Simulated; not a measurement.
# SnS2 (Berndtite-2T) (P-3m1): a series of runs

The runs below take SnS2 (Berndtite-2T) through single point, equation of state, with PBE.

Program: an electronic-structure code. These are calculated values, not measurements. Logs are shortened: lines on timing, memory, paths and dates and some standing lists are left out, and cuts for length are marked.

## Step 1: Starting point

It takes space group P-3m1 (No. 164, trigonal). The conventional cell has a = 3.639 Å, b = 3.639 Å, c = 5.868 Å, α = 90.00°, β = 90.00°, γ = 120.00°. Sn (site symmetry -3m) is surrounded by 6 S at 2.56 Å. S (site symmetry 3m) has 3 Sn at 2.56 Å as nearest neighbours.

## Step 2: Single point, PBE, 21.09 Å³/atom (volume scaled by 0.94)

Input file input.yaml:

```yaml
crystal:
  lattice:
    - [3.5647138496, 0.0, 0.0]
    - [-1.7823569248, 3.087132751, 0.0]
    - [0.0, 0.0, 5.7482112859]
  atoms:
    - { symbol: Sn, position: [0.0, 0.0, 0.0] }
    - { symbol: S, position: [0.6666666667, 0.3333333333, 0.75] }
    - { symbol: S, position: [0.3333333333, 0.6666666667, 0.25] }
hamiltonian:
  xc: pbe
  pseudopotentials: { kind: nc, accuracy: stringent }
kpoints:
  mp_grid: { grid: [8, 8, 5] }
scf:
  occupations: { method: fermi_dirac, width: 0.05 }
output:
  forces: true
  stress: true
  eigenvalues: true
```

Potentials or basis: PseudoDojo stringent (PBE files).

The run is started by

```console
> dft run input.yaml --threads 2 --pin off --max-ram 5120MiB --backend cpu --events-out ev --progress --plain --runs-dir out
```

Standard output:

```text
Warning: RAYON_NUM_THREADS=2 ignored (pool sized by the plan → 2); use --threads N
Engine: dft, aarch64-unknown-linux-gnu
Pseudopotentials: kind: nc
Pseudopotential: Sn, nc, valence charge 22, recommended cutoff 1387.780699 eV (normal), Sn.nc.paw (PseudoDojo's, or run here from an input of PseudoDojo's; its table is named by hamiltonian.pseudopotentials.accuracy)
Pseudopotential: S, nc, valence charge 6, recommended cutoff 770 eV (normal), S.nc.paw (PseudoDojo's, or run here from an input of PseudoDojo's; its table is named by hamiltonian.pseudopotentials.accuracy)
Functional definition: PBE
  parameter kappa = 0.804
  parameter beta = 0.06672455060314922
  exchange = pbe_x(kappa = kappa, mu = beta*pi^2/3)
  correlation = pbe_c(beta = beta)
Crystal: 3 atoms, lattice volume = 63.258 Å³
Basis set: ecut = 1387.780699 eV, 7475 PW (Γ), exchange–correlation on 90×90×144 points (8 copies of the dense FFT grid, shifted against one another)
Bands: 21, of which v1, the nominal top of the filled ones, is band 17 counted from 1 (16 counted from 0)
Symmetry: 12 space group operations
Space group: P-3m1 (ITA 164), of the structure as read, at distance tolerance 4.0e-5 Å
k-points: 40 of 320
Non-local potential: Sn, projectors of the file, l = 0: 2, l = 1: 2, l = 2: 2
Non-local potential: S, projectors of the file, l = 0: 2, l = 1: 2, l = 2: 2
Initial density: superposition of atomic densities (chi_scale 0.1, normalization cell, long waves kept (reshape's long-wave potential 0.08 eV rms))
Initial wavefunctions: pseudopotential atomic-orbital guess
Functional: x = pbe(κ = 0.804, μ = 0.2195149727645171), c = pbe(β = 0.06672455060314922)
SCF iter   1: F=—  HF=-6629.280243 eV  |F-HF|=—  |Δ(HF+E_count)|=         —  Δρ=3.94e-2  dr2=1.17e0  ethr=3.10e-3  ⟨swp⟩=8.0  Hψ=4857  notcnv=0
preconditioner: auto → Resta (q_TF=auto, 2.460 Å⁻¹)  ε∞=3.0  [insulator: Δε(μ)=1.619 eV  Ē_g=16.741 eV  σ=0.050 eV  W_gap=1.00  n_scr=22 (ndim 8)  ℏωp=23.8 eV  f_vac=0.014  D(μ)=0.00/eV (n_scr^D=0)  ε∞_Penn≈3.0]
SCF iter   2: F=—  HF=-6629.006719 eV  |F-HF|=—  |Δ(HF+E_count)|=   2.74e-1  Δρ=1.89e-2  dr2=2.18e-1  ethr=3.10e-3  ⟨swp⟩=3.0  Hψ=1465  notcnv=0
SCF iter   3: F=—  HF=-6628.977831 eV  |F-HF|=—  |Δ(HF+E_count)|=   2.89e-2  Δρ=4.31e-3  dr2=7.95e-3  ethr=6.41e-4  ⟨swp⟩=3.3  Hψ=1466  notcnv=0
SCF iter   4: F=—  HF=-6628.981247 eV  |F-HF|=—  |Δ(HF+E_count)|=   3.42e-3  Δρ=7.64e-4  dr2=5.62e-4  ethr=2.34e-5  ⟨swp⟩=2.0  Hψ=1246  notcnv=0
SCF iter   5: F=—  HF=-6628.981529 eV  |F-HF|=—  |Δ(HF+E_count)|=   2.83e-4  Δρ=2.46e-4  dr2=3.03e-5  ethr=1.65e-6  ⟨swp⟩=2.0  Hψ=1194  notcnv=0
SCF iter   6: F=—  HF=-6628.981551 eV  |F-HF|=—  |Δ(HF+E_count)|=   2.20e-5  Δρ=9.21e-5  dr2=3.33e-6  ethr=8.91e-8  ⟨swp⟩=2.5  Hψ=1718  notcnv=0
SCF iter   7: F=-6628.981554 eV  HF=-6628.981554 eV  |F-HF|=1.81e-7  |Δ(HF+E_count)|=   2.79e-6  Δρ=1.48e-5  dr2=9.60e-8  ethr=2.94e-10  ⟨swp⟩=7.6  Hψ=5787  notcnv=0
SCF 1 converged in 7 iterations: F = -6628.981554 eV  dr2 = 9.60e-8
SCF converged after 7 iterations
Free energy (F): -6628.981554 eV
Harris-Foulkes:  -6628.981554 eV  (|F-HF|=1.81e-7)
Internal energy: -6628.981554 eV  (E = F + TS)
E sigma→0 (E₀):  -6628.981554 eV
Entropy (-TS):   -0.000000 eV (-0.000 meV/atom)
Fermi energy:    9.292184 eV
--- Per-component energies (eV) ---
  E_band       = -770.944215
  E_kinetic    = 2317.322496
  E_local      = -7549.457438  (includes V_loc(G=0)·N_el)
  E_nonlocal   = -83.884441
  E_hartree    = 2696.333983
  E_xc         = -909.081335
  E_vxc        = -847.576924  (∫ρ·V_xc dr)
  E_ewald      = -3100.214819
  E_smearing   = -0.000000  (= −TS)
  E_closure    = 0.000000  (closes the sum)
  Σ components = -6628.981554   (vs F -6628.981554, Δ=0.00e0)
--- Forces (eV/Å), atoms counted from 1 ---
  atom   1  Sn     0.00000000    -0.00000000     0.00000000
  atom   2  S      0.00000000    -0.00000000    -0.93937381
  atom   3  S     -0.00000000     0.00000000     0.93937381
  max |Σ_I F_I| component: 6.66e-31 eV/Å
--- Stress (GPa, compression-positive) ---
       11.216115      -0.000000      -0.000000
       -0.000000      11.216115      -0.000000
       -0.000000       0.000000      10.179899
  P = ⅓ Tr σ = 10.8707 GPa (108.707 kbar)
--- Band table (eV; the first three rows and the last of 40) ---
  k-point 0: bands = ["-120.4812", "-76.2709", "-76.2709", "-76.2623", "-12.5701", "-12.5701", "-12.5126", "-12.4763", "-12.4763", "-5.8938", "-3.5502", "2.6256", "7.7739", "7.7739", "8.0801", "8.0801", "8.4994", "10.8785", "12.2055", "14.0616", "14.0616"]
  k-point 1: bands = ["-120.4812", "-76.2709", "-76.2709", "-76.2623", "-12.5701", "-12.5701", "-12.5125", "-12.4763", "-12.4763", "-5.8358", "-3.6967", "2.9954", "7.7303", "7.7333", "7.7333", "8.1407", "8.1407", "11.3873", "12.2507", "13.9544", "13.9544"]
  k-point 2: bands = ["-120.4812", "-76.2709", "-76.2709", "-76.2623", "-12.5701", "-12.5701", "-12.5124", "-12.4763", "-12.4763", "-5.7275", "-3.9373", "3.7795", "6.5565", "7.6861", "7.6861", "8.2211", "8.2211", "11.9421", "12.3258", "13.7921", "13.7921"]
  k-point 39: bands = ["-120.4811", "-76.2716", "-76.2714", "-76.2622", "-12.6284", "-12.5764", "-12.4953", "-12.4623", "-12.4419", "-3.2362", "-2.9289", "1.1011", "3.8493", "4.2284", "5.0253", "7.8057", "8.0838", "11.6056", "14.0302", "14.2504", "15.7404"]
```

Wall time 6.2 s (2 threads of Arm Neoverse V1, shared host); peak memory 0.56 GiB.

What came out:

| Quantity | Value |
| --- | --- |
| Free energy | -6628.9816 eV |
| Pressure | 10.9 GPa |
| Largest force | 0.939 eV/Å |
| Band gap on the k mesh | 1.59 eV, indirect (least direct gap 2.10 eV) |

Caveat: odd divisions of the mesh miss points on the zone boundary, where band edges often lie, so the gap on the mesh can be too wide; spin-orbit coupling is left out, which moves the levels of the heavy elements; this functional lacks dispersion, which binds the layers, so the pressure and a relaxed spacing across them are unreliable.

## Step 3: Single point, PBE, 21.53 Å³/atom (volume scaled by 0.96)

input.yaml, as its differences from that of step 2:

```diff
@@ -2,5 +2,5 @@
   lattice:
-    - [3.5647138496, 0.0, 0.0]
-    - [-1.7823569248, 3.087132751, 0.0]
-    - [0.0, 0.0, 5.7482112859]
+    - [3.5898182954, 0.0, 0.0]
+    - [-1.7949091477, 3.1088738388, 0.0]
+    - [0.0, 0.0, 5.7886929809]
   atoms:
```

Potentials or basis: PseudoDojo stringent (PBE files).

The run is started by

```console
> dft run input.yaml --threads 2 --pin off --max-ram 5120MiB --backend cpu --events-out ev --progress --plain --runs-dir out
```

Wall time 6.3 s (2 threads of Arm Neoverse V1, shared host); peak memory 0.56 GiB.

The run converged. Its results:

```
Free energy            : -6629.0625 eV
Pressure               : 8.5 GPa
Largest force          : 0.692 eV/Å
Band gap on the k mesh : 1.55 eV, indirect (least direct gap 2.05 eV)
```

Caveat: odd divisions of the mesh miss points on the zone boundary, where band edges often lie, so the gap on the mesh can be too wide; spin-orbit coupling is left out, which moves the levels of the heavy elements; this functional lacks dispersion, which binds the layers, so the pressure and a relaxed spacing across them are unreliable.

## Step 4: Single point, PBE, 21.98 Å³/atom (volume scaled by 0.98)

input.yaml, as its differences from that of step 3:

```diff
@@ -2,5 +2,5 @@
   lattice:
-    - [3.5898182954, 0.0, 0.0]
-    - [-1.7949091477, 3.1088738388, 0.0]
-    - [0.0, 0.0, 5.7886929809]
+    - [3.6145764453, 0.0, 0.0]
+    - [-1.8072882227, 3.1303150256, 0.0]
+    - [0.0, 0.0, 5.828616263]
   atoms:
@@ -20 +20,5 @@
   eigenvalues: true
+  write_density: true
+  write_potential: true
+  elf: true
+  volumetric_format: npy
```

The run is started by

```console
> dft run input.yaml --threads 2 --pin off --max-ram 5120MiB --backend cpu --events-out ev --progress --plain --runs-dir out
```

It took 8.9 s on 2 threads of Arm Neoverse V1, shared host; peak memory 0.58 GiB.

It converged, with:

```
Free energy            : -6629.1243 eV
Pressure               : 6.3 GPa
Largest force          : 0.465 eV/Å
Band gap on the k mesh : 1.50 eV, indirect (least direct gap 2.00 eV)
```

Caveat: odd divisions of the mesh miss points on the zone boundary, where band edges often lie, so the gap on the mesh can be too wide; spin-orbit coupling is left out, which moves the levels of the heavy elements; this functional lacks dispersion, which binds the layers, so the pressure and a relaxed spacing across them are unreliable.

## Step 5: Single point, PBE, 22.43 Å³/atom

input.yaml, as its differences from that of step 4:

```diff
@@ -2,5 +2,5 @@
   lattice:
-    - [3.6145764453, 0.0, 0.0]
-    - [-1.8072882227, 3.1303150256, 0.0]
-    - [0.0, 0.0, 5.828616263]
+    - [3.639, 0.0, 0.0]
+    - [-1.8195, 3.1514664444, 0.0]
+    - [0.0, 0.0, 5.868]
   atoms:
@@ -20,5 +20 @@
   eigenvalues: true
-  write_density: true
-  write_potential: true
-  elf: true
-  volumetric_format: npy
```

The run is started by

```console
> dft run input.yaml --threads 2 --pin off --max-ram 5120MiB --backend cpu --events-out ev --progress --plain --runs-dir out
```

Run time: 6.5 s. Hardware: 2 threads of Arm Neoverse V1, shared host; peak memory 0.57 GiB.

The run converged. Its results:

```
Free energy            : -6629.1689 eV
Pressure               : 4.4 GPa
Largest force          : 0.257 eV/Å
Band gap on the k mesh : 1.46 eV, indirect (least direct gap 1.95 eV)
```

Caveat: odd divisions of the mesh miss points on the zone boundary, where band edges often lie, so the gap on the mesh can be too wide; spin-orbit coupling is left out, which moves the levels of the heavy elements; this functional lacks dispersion, which binds the layers, so the pressure and a relaxed spacing across them are unreliable.

## Step 6: Single point, PBE, 22.88 Å³/atom (volume scaled by 1.02)

input.yaml, as its differences from that of step 5:

```diff
@@ -2,5 +2,5 @@
   lattice:
-    - [3.639, 0.0, 0.0]
-    - [-1.8195, 3.1514664444, 0.0]
-    - [0.0, 0.0, 5.868]
+    - [3.6631000401, 0.0, 0.0]
+    - [-1.83155002, 3.1723376913, 0.0]
+    - [0.0, 0.0, 5.9068620597]
   atoms:
```

Potentials or basis: PseudoDojo stringent (PBE files).

The run is started by

```console
> dft run input.yaml --threads 2 --pin off --max-ram 5120MiB --backend cpu --events-out ev --progress --plain --runs-dir out
```

It took 6.6 s on 2 threads of Arm Neoverse V1, shared host; peak memory 0.58 GiB.

Results (log left out):

| Item | Value |
| --- | --- |
| Free energy | -6629.1980 eV |
| Pressure | 2.6 GPa |
| Largest force | 0.065 eV/Å |
| Band gap on the k mesh | 1.41 eV, indirect (least direct gap 1.85 eV) |

Caveat: odd divisions of the mesh miss points on the zone boundary, where band edges often lie, so the gap on the mesh can be too wide; spin-orbit coupling is left out, which moves the levels of the heavy elements; this functional lacks dispersion, which binds the layers, so the pressure and a relaxed spacing across them are unreliable.

## Step 7: Single point, PBE, 23.33 Å³/atom (volume scaled by 1.04)

input.yaml, as its differences from that of step 6:

```diff
@@ -2,5 +2,5 @@
   lattice:
-    - [3.6631000401, 0.0, 0.0]
-    - [-1.83155002, 3.1723376913, 0.0]
-    - [0.0, 0.0, 5.9068620597]
+    - [3.6868870705, 0.0, 0.0]
+    - [-1.8434435353, 3.192937864, 0.0]
+    - [0.0, 0.0, 5.9452193816]
   atoms:
```

The run is started by

```console
> dft run input.yaml --threads 2 --pin off --max-ram 5120MiB --backend cpu --events-out ev --progress --plain --runs-dir out
```

Run time: 7.1 s. Hardware: 2 threads of Arm Neoverse V1, shared host; peak memory 0.59 GiB.

It converged, with:

```yaml
Free_energy: -6629.2133 eV
Pressure: 1.1 GPa
Largest_force: 0.112 eV/Å
Band_gap_on_the_k_mesh: 1.37 eV, indirect (least direct gap 1.74 eV)
```

Caveat: odd divisions of the mesh miss points on the zone boundary, where band edges often lie, so the gap on the mesh can be too wide; spin-orbit coupling is left out, which moves the levels of the heavy elements; this functional lacks dispersion, which binds the layers, so the pressure and a relaxed spacing across them are unreliable.

## Step 8: Single point, PBE, 23.78 Å³/atom (volume scaled by 1.06)

input.yaml, as its differences from that of step 7:

```diff
@@ -2,5 +2,5 @@
   lattice:
-    - [3.6868870705, 0.0, 0.0]
-    - [-1.8434435353, 3.192937864, 0.0]
-    - [0.0, 0.0, 5.9452193816]
+    - [3.7103710608, 0.0, 0.0]
+    - [-1.8551855304, 3.2132755961, 0.0]
+    - [0.0, 0.0, 5.983088042]
   atoms:
@@ -20 +20,5 @@
   eigenvalues: true
+  write_density: true
+  write_potential: true
+  elf: true
+  volumetric_format: npy
```

The run is started by

```console
> dft run input.yaml --threads 2 --pin off --max-ram 5120MiB --backend cpu --events-out ev --progress --plain --runs-dir out
```

Run time: 10 s. Hardware: 2 threads of Arm Neoverse V1, shared host; peak memory 0.61 GiB.

It converged, with:

| Item | Value |
| --- | --- |
| Free energy | -6629.2163 eV |
| Pressure | -0.3 GPa |
| Largest force | 0.275 eV/Å |
| Band gap on the k mesh | 1.33 eV, indirect (least direct gap 1.63 eV) |

Caveat: odd divisions of the mesh miss points on the zone boundary, where band edges often lie, so the gap on the mesh can be too wide; spin-orbit coupling is left out, which moves the levels of the heavy elements; this functional lacks dispersion, which binds the layers, so the pressure and a relaxed spacing across them are unreliable.

## Step 9: Equation of state, PBE

Potentials or basis: PseudoDojo stringent.

No new run: the results of the series are fitted here.

What came out:

| Property | Result |
| --- | --- |
| Equilibrium volume | 23.66 Å³/atom |
| Bulk modulus at fixed shape and positions | 72 GPa |
| Pressure derivative of the bulk modulus | 4.7 |

Energy against volume, from the lowest point:
| volume (Å³/atom) | energy (meV/atom) |
| --- | --- |
| 21.086 | 78.23 |
| 21.535 | 51.24 |
| 21.983 | 30.64 |
| 22.432 | 15.79 |
| 22.880 | 6.07 |
| 23.329 | 0.97 |
| 23.778 | 0.00 |

Caveat: the cell was scaled at fixed shape and fractional positions, which overstates the stiffness of a crystal with free parameters, most of all of layers and chains; this functional lacks dispersion, which binds the layers, so the pressure and a relaxed spacing across them are unreliable.
